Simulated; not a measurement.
HfPbO3: the effect of functional

Crystal: HfPbO3.

```
Pb Hf O
1.0
     4.15548    0.00000    0.00000
     0.00000    4.15548    0.00000
     0.00000    0.00000    4.15548
Pb Hf O
1 1 3
Direct
  0.00000 0.00000 0.00000
  0.50000 0.50000 0.50000
  0.50000 0.50000 0.00000
  0.50000 0.00000 0.50000
  0.00000 0.50000 0.50000
```

The cell comes from a database or a generator and needn't be the stable form of this composition.

Alike in all runs:

* Program: an electronic-structure code
* Task: band structure
* Potentials or basis: all-electron LAPW, scalar-relativistic
* Cutoff: 397 eV (chosen from the basis error)
* Basis error allowed: 0.002 eV/atom
* k mesh: 7 × 7 × 7
* Occupations: fermi-dirac, width 0.05 eV
* Spin: no spin polarisation

```tsv
functional	gap on the mesh (eV)	pressure (GPa)
PBE	2.70	1.3
LDA	2.59	-8.7
PBEsol	?	?
r2SCAN	3.17	-2.9
```

**Question.** What does the run with functional PBEsol give?

**Answer.** gap on the mesh 2.62 eV; pressure -4.4 GPa.

Caveats: spin-orbit coupling is left out, which as a rule narrows the gap of such compounds by several tenths of an eV; the mesh misses the band edges, which the band path finds closer together.

Wall times with 5 atoms in the input: PBEsol band structure, 24 s; r2SCAN band structure, 24 s; LDA band structure, 25 s; PBE band structure, 27 s. They ran on 4 threads of AMD EPYC 7R13 (Zen 3). This isn't a like-for-like benchmark. The hosts were shared with other jobs. The program was a development build.
